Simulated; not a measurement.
## TlI: energy along a strain

TlI, Pm-3m, a = 4.198 Å (as given, not relaxed at this level: -2.1 GPa). The structure is a COD entry; whether it is the stable form wasn't checked. The program: LDA, PAW, 420 eV, Γ-centred 6×6×6 mesh on 2 atoms, Gaussian smearing 0.05 eV; no spin polarisation. Cell vectors (Å): 4.198 0.000 0.000; 0.000 4.198 0.000; 0.000 0.000 4.198. The cell is strained by x per cent times the pattern (1 -1 0 0 0 0) in the order xx yy zz yz xz xy (engineering shears), with fractional coordinates held. y is the free energy over the start, V0 = 36.991 Å³/atom. Symmetry makes y even in x.

```tsv
x (%)	y (meV/atom)
-4.00	8.15
-2.00	2.02
0.00	0.00
0.50	?
1.00	0.51
1.50	1.14
2.50	3.16
3.00	4.55
3.50	6.22
```

Q: Fit y = c2 x² + c4 x⁴ to the other rows, get the stiffness along the pattern, and predict the missing energy.

A: Least squares on the rows shown. y = 0.5028 x² + 0.0004001 x⁴. The clamped-ion stiffness p·C·p = 2 × 5.028 eV × 160.2 / 36.991 Å³ = 44 GPa (second derivative at the start, which stands under stress). At x = 0.50 the fit asked for gives 0.13 meV/atom. The run gave 0.13 meV/atom, the same to the digits shown.

Spin–orbit coupling is left out, which can shift energies with elements as heavy as these.

Timing: 9 of the runs behind this (LDA single point; inputs of 2 atoms) needed 1.4 to 5 s of wall time each (median 3.5 s), on one thread of virtual AMD Turin (Zen 5). Launch command: `dft run input.yaml --threads 1 --pin off --max-ram 2560MiB --backend cpu --events-out ev --progress --plain --runs-dir out`. The hosts were shared with other jobs. The program was a development build.
